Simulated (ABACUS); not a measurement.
Crystal: Nb.

```xyz
1
Lattice="-1.6640 1.6640 1.6640 1.6640 -1.6640 1.6640 1.6640 1.6640 -1.6640" Properties=species:S:1:pos:R:3 pbc="T T T"
Nb    0.0000    0.0000    0.0000
```

* Program: ABACUS 3.10.1
* Task: relaxation of cell and atoms
* Functional: HLE16
* Potentials or basis: PseudoDojo NC SR 0.4.1 PBE standard
* Cutoff: 1116 eV
* Density cutoff: 4463 eV
* Basis: plane waves
* k mesh: 9 × 9 × 9
* Occupations: fermi-dirac, width 0.05 eV
* Spin: no spin polarisation

At the start: pressure -38.6 GPa; volume 18.43 Å³/atom.

Question: How do energy, volume and symmetry change on relaxing?

Answer: Over 8 steps the energy falls by 622.1 meV/atom and the volume is 14.25 Å³/atom (-22.7 %); space group Im-3m (No. 229, to 0.05 Å).

The path:
| step | energy change (eV) | largest force (eV/Å) | pressure (GPa) | volume (Å³) |
| --- | --- | --- | --- | --- |
| 1 | 0.0000 | 0.0000 | -38.64 | 18.43 |
| 2 | 2.7963 | 0.0000 | 293.63 | 8.67 |
| 3 | -0.6062 | 0.0000 | -8.81 | 14.81 |
| 4 | -0.6198 | 0.0000 | -3.46 | 14.46 |
| 5 | -0.6207 | 0.0000 | -2.79 | 14.42 |
| 6 | -0.6220 | 0.0000 | -0.71 | 14.29 |
| 7 | -0.6221 | 0.0000 | -0.30 | 14.27 |
| 8 | -0.6221 | 0.0000 | 0.01 | 14.25 |

Final structure:
```yaml
crystal:
  lattice:
    - [-1.52739, 1.52739, 1.52739]
    - [1.52739, -1.52739, 1.52739]
    - [1.52739, 1.52739, -1.52739]
  atoms:
    - { symbol: Nb, position: [0.00000, 0.00000, 0.00000] }
```

Caveat: the volume moved by over 15 %; the potentials were made for a functional far from this one; the potentials were made for another functional, which shifts forces and pressure; the volume moved by -23 % from the deposited cell, more than functionals usually miss.

The HLE16 cell relaxation behind this took 6.2 s (wall time) on 4 MPI ranks of Intel Xeon 6975P-C (Granite Rapids). Launch command: `OMP_NUM_THREADS=1 mpirun -np 4 abacus > log`. The host was shared, so the time is rough.
